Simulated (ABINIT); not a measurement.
# ZrSe2 (P-3m1) in ABINIT: notebook, part 2 of 2

ABINIT 10.8.3 (patched build).

### Step 3. Band structure, PBE

File run.abi:

```
# Datasets: ground state, then fixed potential
ndtset 2

# Pseudopotentials
pp_dirpath "./"
pseudos "Zr.GGA_PBE-JTH.xml, Se.GGA_PBE-JTH.xml"

# Structure
acell 3*1.0
rprim
     7.1771798213     0.0000000000     0.0000000000
    -3.5885899107     6.2156200529     0.0000000000
     0.0000000000     0.0000000000    11.7011841637
ntypat 2
znucl 40 34
natom 3
typat 1 2 2
xred
     0.0000000000     0.0000000000     0.0000000000
     0.6666666667     0.3333333333     0.7500000000
     0.3333333333     0.6666666667     0.2500000000

# Plane-wave basis
ecut 17.0
pawecutdg 34.0

# Exchange and correlation
ixc 11

# Bands and occupations
occopt 3
tsmear 0.05 eV

# SCF cycle
nstep 100

# Output
iomode 3
prtwf 0
prteig 0
prtebands 0
prtden1 1

# Dataset 1
kptopt1 1
ngkpt1 8 8 5
nshiftk1 1
shiftk1 0.0 0.0 0.0
nband1 16
tolvrs1 1.0e-9

# Dataset 2: bands along G-M-K-G-A-L-H-A
iscf2 -2
getden2 1
nband2 20
nbdbuf2 2
tolwfr2 1.0e-12
kptopt2 -7
ndivsm2 5
prteig2 1
kptbounds2
     0.0000000000     0.0000000000     0.0000000000
     0.5000000000     0.0000000000     0.0000000000
     0.3333333333     0.3333333333     0.0000000000
     0.0000000000     0.0000000000     0.0000000000
     0.0000000000     0.0000000000     0.5000000000
     0.5000000000     0.0000000000     0.5000000000
     0.3333333333     0.3333333333     0.5000000000
     0.0000000000     0.0000000000     0.5000000000
```

Potentials or basis: JTH PAW PBE v2.0.

Run with:

```console
$ abinit run.abi > log 2>&1
```

run.abo:

```text
.Version 10.8.3 of ABINIT
 DATASET    1 : space group P-3 m 1 (#164); Bravais hP (primitive hexag.)
================================================================================
 Values of the parameters that define the memory need for DATASET  1.
     intxc =       0    ionmov =       0      iscf =      17    lmnmax =      18
     lnmax =       6     mgfft =      45  mpssoang =       3    mqgrid =    3072
     natom =       3  nloc_mem =       2    nspden =       1   nspinor =       1
    nsppol =       1      nsym =      12    n1xccc =       1    ntypat =       2
    occopt =       3   xclevel =       2
       mpw =        1768          nfft =       40500          nkpt =          40
 PAW method is used; the additional fine FFT grid is defined by:
   mgfftf=        64    nfftf =    102400
================================================================================
================================================================================

 DATASET    2 : space group P-3 m 1 (#164); Bravais hP (primitive hexag.)
================================================================================
 Values of the parameters that define the memory need for DATASET  2.
     intxc =       0    ionmov =       0      iscf =      -2    lmnmax =      18
     lnmax =       6     mgfft =      45  mpssoang =       3    mqgrid =    3072
     natom =       3  nloc_mem =       2    nspden =       1   nspinor =       1
    nsppol =       1      nsym =      12    n1xccc =       1    ntypat =       2
    occopt =       3   xclevel =       2
       mpw =        1776          nfft =       40500          nkpt =          56
 PAW method is used; the additional fine FFT grid is defined by:
   mgfftf=        64    nfftf =    102400
================================================================================
================================================================================

--------------------------------------------------------------------------------
------------- Echo of variables that govern the present computation ------------
[... 812 lines left out ...]
 Eigenvalues (hartree) for nkpt=  56  k points:
 kpt#   1, nband= 20, wtk=  1.00000, kpt=  0.0000  0.0000  0.0000 (reduced coord)
  -1.70388   -0.89708   -0.89302   -0.89302   -0.37065   -0.32454   -0.05714    0.01451
   0.01451    0.11267    0.11267    0.11459    0.15369    0.15369    0.17310    0.27403
   0.27403    0.28952    0.30057    0.44473
 kpt#   2, nband= 20, wtk=  1.00000, kpt=  0.0556  0.0000  0.0000 (reduced coord)
  -1.70386   -0.89703   -0.89323   -0.89306   -0.36961   -0.32466   -0.05558    0.01279
   0.01513    0.10166    0.10768    0.11479    0.15612    0.15888    0.17499    0.26680
   0.27351    0.29633    0.31311    0.44235
 kpt#   3, nband= 20, wtk=  1.00000, kpt=  0.1111  0.0000  0.0000 (reduced coord)
  -1.70383   -0.89690   -0.89382   -0.89319   -0.36658   -0.32499   -0.05099    0.00846
   0.01687    0.07835    0.09742    0.11381    0.15651    0.16957    0.18057    0.25918
   0.27270    0.31423    0.33660    0.43599
 kpt#   4, nband= 20, wtk=  1.00000, kpt=  0.1667  0.0000  0.0000 (reduced coord)
  -1.70377   -0.89669   -0.89472   -0.89339   -0.36181   -0.32549   -0.04367    0.00327
   0.01932    0.05184    0.08673    0.10864    0.15350    0.18043    0.18779    0.25870
   0.27327    0.33724    0.36168    0.43246
 kpt#   5, nband= 20, wtk=  1.00000, kpt=  0.2222  0.0000  0.0000 (reduced coord)
[... 193 lines left out ...]
   0.01890    0.06099    0.06971    0.07959    0.16404    0.16928    0.21040    0.25133
   0.27507    0.36759    0.38476    0.42702
 kpt#  54, nband= 20, wtk=  1.00000, kpt=  0.0606  0.0606  0.5000 (reduced coord)
  -1.70383   -0.89693   -0.89373   -0.89318   -0.35748   -0.33791   -0.01272   -0.00186
   0.01791    0.05882    0.07950    0.09236    0.16120    0.16220    0.20007    0.26360
   0.28237    0.34571    0.37405    0.43544
 kpt#  55, nband= 20, wtk=  1.00000, kpt=  0.0303  0.0303  0.5000 (reduced coord)
  -1.70386   -0.89705   -0.89320   -0.89306   -0.36006   -0.33820   -0.01550    0.00934
   0.01669    0.04657    0.09771    0.10248    0.15556    0.15640    0.19068    0.27907
   0.28709    0.32693    0.36602    0.43567
 kpt#  56, nband= 20, wtk=  1.00000, kpt=  0.0000  0.0000  0.5000 (reduced coord)
  -1.70388   -0.89709   -0.89302   -0.89302   -0.36095   -0.33830   -0.01650    0.01619
   0.01619    0.03926    0.10662    0.10662    0.15264    0.15264    0.18695    0.28865
   0.28865    0.31682    0.36319    0.43541

== END DATASET(S) ==============================================================
================================================================================

 -outvars: echo values of variables after computation  --------
            acell      1.0000000000E+00  1.0000000000E+00  1.0000000000E+00 Bohr
           etotal1    -6.6816028198E+01
            fcart1    -0.0000000000E+00 -6.9312994044E-28 -0.0000000000E+00
                      -0.0000000000E+00  5.1984745533E-28 -5.4010239892E-03
                      -0.0000000000E+00  1.7328248511E-28  5.4010239892E-03
            rprim      7.1771798213E+00  0.0000000000E+00  0.0000000000E+00
                      -3.5885899107E+00  6.2156200529E+00  0.0000000000E+00
                       0.0000000000E+00  0.0000000000E+00  1.1701184164E+01
           strten1    -4.4930280726E-05 -4.4930281000E-05 -1.0462529836E-04
                       0.0000000000E+00  0.0000000000E+00  5.4897170709E-14
           xangst      0.0000000000E+00  0.0000000000E+00  0.0000000000E+00
                       1.8989999987E+00  1.0963881605E+00  4.6439999969E+00
                      -1.7639203761E-11  2.1927763209E+00  1.5479999990E+00
             xred      0.0000000000E+00  0.0000000000E+00  0.0000000000E+00
                       6.6666666667E-01  3.3333333333E-01  7.5000000000E-01
                       3.3333333333E-01  6.6666666667E-01  2.5000000000E-01
 Calculation completed.
```

Results:

- Free energy: -1818.1568 eV
- Pressure: 1.9 GPa
- Largest force: 0.278 eV/Å
- Band gap on the k mesh: 0.41 eV, indirect (least direct gap 1.06 eV)
- Band gap along the path: 0.37 eV, indirect (least direct gap 1.06 eV)
- Valence electrons inside the program's atomic spheres: Zr 8.93; Se 4.01

Forces on the atoms (eV/Å):
```
Zr   0.000  0.000  0.000
Se   0.000  0.000 -0.278
Se   0.000  0.000  0.278
```

Stress tensor (GPa, compression positive):
```
1.32 0.00 0.00
0.00 1.32 0.00
0.00 0.00 3.08
```

Levels at the corners of the path, in eV from the valence-band top:
```csv
point,band 10,band 11,band 12,band 13,band 14,band 15
Γ,-0.06,-0.06,-0.01,1.06,1.06,1.59
M,-2.51,-2.14,-1.36,0.57,2.53,2.87
K,-2.32,-2.32,-1.75,1.70,2.61,2.61
Γ,-0.06,-0.06,-0.01,1.06,1.06,1.59
A,-2.06,-0.22,-0.22,1.03,1.03,1.96
L,-2.52,-1.06,-0.99,0.37,2.53,2.85
H,-2.36,-2.01,-2.01,1.77,2.22,2.22
A,-2.06,-0.22,-0.22,1.03,1.03,1.96
```

Caveat: this functional lacks dispersion, which binds the layers, so the pressure and a relaxed spacing across them are unreliable.

### Step 4. Band structure, LDA

Changes to run.abi since step 3:

```diff
@@ -5,3 +5,3 @@
 pp_dirpath "./"
-pseudos "Zr.GGA_PBE-JTH.xml, Se.GGA_PBE-JTH.xml"
+pseudos "Zr.LDA_PW-JTH.xml, Se.LDA_PW-JTH.xml"
 
@@ -27,3 +27,3 @@
 # Exchange and correlation
-ixc 11
+ixc 7
 
@@ -41,2 +41,3 @@
 prtebands 0
+enunit 1
 prtden1 1
@@ -60,2 +61,3 @@
 prteig2 1
+prtvol2 -3
 kptbounds2
```

Potentials or basis: JTH PAW LDA v2.0.

Run with:

```console
$ abinit run.abi > log 2>&1
```

It converged, with:

| Item | Value |
| --- | --- |
| Free energy | -1827.9172 eV |
| Pressure | -3.2 GPa |
| Largest force | 0.083 eV/Å |
| Band gap on the k mesh | 0.33 eV, indirect (least direct gap 0.99 eV) |
| Band gap along the path | 0.29 eV, indirect (least direct gap 0.99 eV) |
| Valence electrons inside the program's atomic spheres | Zr 8.93; Se 4.01 |

Forces in eV/Å, atoms in the order of the input:
```
Zr   0.000  0.000  0.000
Se   0.000  0.000  0.083
Se   0.000  0.000 -0.083
```

Stress tensor (GPa, compression positive):
```
-3.86  0.00  0.00
 0.00 -3.86  0.00
 0.00  0.00 -1.95
```

Levels at the corners of the path, in eV from the valence-band top:
```tsv
point	band 10	band 11	band 12	band 13	band 14	band 15
Γ	-0.05	-0.05	-0.01	0.98	0.98	1.50
M	-2.51	-2.16	-1.37	0.49	2.45	2.78
K	-2.33	-2.33	-1.75	1.62	2.54	2.54
Γ	-0.05	-0.05	-0.01	0.98	0.98	1.50
A	-2.13	-0.22	-0.22	0.95	0.95	1.87
L	-2.54	-1.05	-0.98	0.29	2.45	2.77
H	-2.39	-2.01	-2.01	1.69	2.13	2.13
A	-2.13	-0.22	-0.22	0.95	0.95	1.87
```

### Step 5. Overview

```tsv
level	potentials or basis	gap on the mesh (eV)	pressure (GPa)	largest force (eV/Å)
rPW86PBE	JTH PAW PBE v2.0	0.43	5.2	0.59
PBE	JTH PAW PBE v2.0	0.41	1.9	0.28
LDA	JTH PAW LDA v2.0	0.33	-3.2	0.08
```

Alike in all rows: task band structure; no spin polarisation; cell as given; k mesh 8 × 8 × 5; cutoff (eV) 463; smearing fermi-dirac 0.05 eV.

Caveats: the PAW data sets were made with another functional, which shifts forces and pressure a little (some runs); this functional lacks dispersion, which binds the layers, so the pressure and a relaxed spacing across them are unreliable (some runs).

Absolute energies hang on the potentials; compare differences alone.

### Step 6. How close it comes

Step 2. A measured gap of ZrSe2 is 1.2 eV (indirect; quoted in “Stress-Tuned Optical Transitions in Layered 1T-MX2 (M= Hf, Zr, Sn; X= S, Se) Crystals”, 2022, arxiv:2210.12074); the calculated 0.39 eV misses it by -0.81 eV. Spin-orbit coupling on Se, Zr is left out. The value is that of rPW86PBE, without temperature or zero-point motion.

Step 3. Measured gap of ZrSe2: 1.2 eV (indirect; quoted in “Stress-Tuned Optical Transitions in Layered 1T-MX2 (M= Hf, Zr, Sn; X= S, Se) Crystals”, 2022, arxiv:2210.12074). This calculation gives 0.37 eV (-0.83 eV). Spin-orbit coupling on Se, Zr is left out. The value is that of PBE, without temperature or zero-point motion. Semilocal functionals fall short of measured gaps as a rule.

Step 4. Measured gap of ZrSe2: 1.2 eV (indirect; quoted in “Stress-Tuned Optical Transitions in Layered 1T-MX2 (M= Hf, Zr, Sn; X= S, Se) Crystals”, 2022, arxiv:2210.12074). This calculation gives 0.29 eV (-0.91 eV). Spin-orbit coupling on Se, Zr is left out. The value is that of LDA, without temperature or zero-point motion. Semilocal functionals fall short of measured gaps as a rule.
